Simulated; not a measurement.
# La2Sb (I4/mmm): other levels of theory at one geometry

One table from this session's results is given with a row withheld; the runs are named, their logs left out.

Method: DFT at several levels, plane waves, PAW.

2 further runs of the same task are left out: 2 that didn't finish.

## Starting point

The structure is tetragonal, space group I4/mmm (No. 139). Conventional cell: a = 4.661 Å, b = 4.661 Å, c = 18.221 Å, α = 90.00°, β = 90.00°, γ = 90.00°. Around La (site symmetry mmm) lie 4 La at 3.30 Å and 4 Sb at 3.43 Å. Around La (site symmetry 4mm) lie 5 Sb at 3.34 to 3.38 Å. Around Sb (site symmetry 4mm) lie 9 La at 3.34 to 3.43 Å.

Coordinates:

```cif
data_structure
_symmetry_space_group_name_H-M 'P 1'
_symmetry_Int_Tables_number 1
_cell_length_a 9.6881
_cell_length_b 9.6881
_cell_length_c 9.6881
_cell_angle_alpha 152.164
_cell_angle_beta 152.164
_cell_angle_gamma 39.774
_cell_volume 197.89
loop_
_atom_site_label
_atom_site_type_symbol
_atom_site_fract_x
_atom_site_fract_y
_atom_site_fract_z
_atom_site_occupancy
La1 La 0.50000 0.00000 0.50000 1
La2 La 0.00000 0.50000 0.50000 1
La3 La 0.32120 0.32120 0.00000 1
La4 La 0.67880 0.67880 0.00000 1
Sb1 Sb 0.13793 0.13793 0.00000 1
Sb2 Sb 0.86207 0.86207 0.00000 1
```

An earlier run at PBE left this cell at 32.982 Å³/atom and -0.01 GPa (8×8×8 mesh), metallic.

Levels to run: PBE+SOC; r²SCAN; PBEsol; LDA. Hardware: 4 threads of AMD EPYC (Zen 3), shared host.

The first run:

Input file input.yaml:

```yaml
crystal:
  lattice:
    - [-2.3303148103, 2.3303148103, 9.1103164822]
    - [2.3303148103, -2.3303148103, 9.1103164822]
    - [2.3303148103, 2.3303148103, -9.1103164822]
  atoms:
    - { symbol: La, position: [0.5, 0.0, 0.5] }
    - { symbol: La, position: [0.0, 0.5, 0.5] }
    - { symbol: La, position: [0.321198372, 0.321198372, 0.0] }
    - { symbol: La, position: [0.678801628, 0.678801628, 0.0] }
    - { symbol: Sb, position: [0.1379290708, 0.1379290708, 0.0] }
    - { symbol: Sb, position: [0.8620709292, 0.8620709292, 0.0] }
basis:
  ecutwfc: 420
  ecutrho_ratio: 4
kpoints:
  mp_grid: { grid: [8, 8, 8] }
hamiltonian:
  xc: pbe
scf:
  occupations: { method: gaussian, width: 0.05 }
output:
  forces: true
  stress: true
  eigenvalues: true
  populations: true
  hubbard: { sites: [{ species: La, l: f }] }
  dos: { projected: true, de: 0.02 }
  write_density: true
  write_potential: true
  elf: true
  volumetric_format: npy
magnetization:
  noncollinear: true
  spin_orbit: true
```

Launch:

```console
$ dft run input.yaml --threads 4 --pin off --max-ram 8192MiB --backend cpu --events-out ev --progress --plain --runs-dir out
```

Steps of the session up to this table: PBE+SOC; r²SCAN; PBEsol; LDA.

One of the session's tables, all rows but one given; the rest of the session is left out.

| level | pressure (GPa) |
| --- | --- |
| PBE | 0.0 |
| LDA | -4.0 |
| PBEsol | ? |
| PBE+SOC | 0.0 |
| r²SCAN | 0.1 |

**Question.** Estimate the row for PBEsol.

The run gave: pressure (GPa): -2.6. In the column «pressure (GPa)» it lies between LDA (-4.0) and PBE (0.0).

The pressure runs from -4.0 GPa (LDA) to 0.1 GPa (r²SCAN); a negative pressure means that level wants a smaller cell, a positive one a larger cell. Total energies of different levels have different zeros and can't be compared.
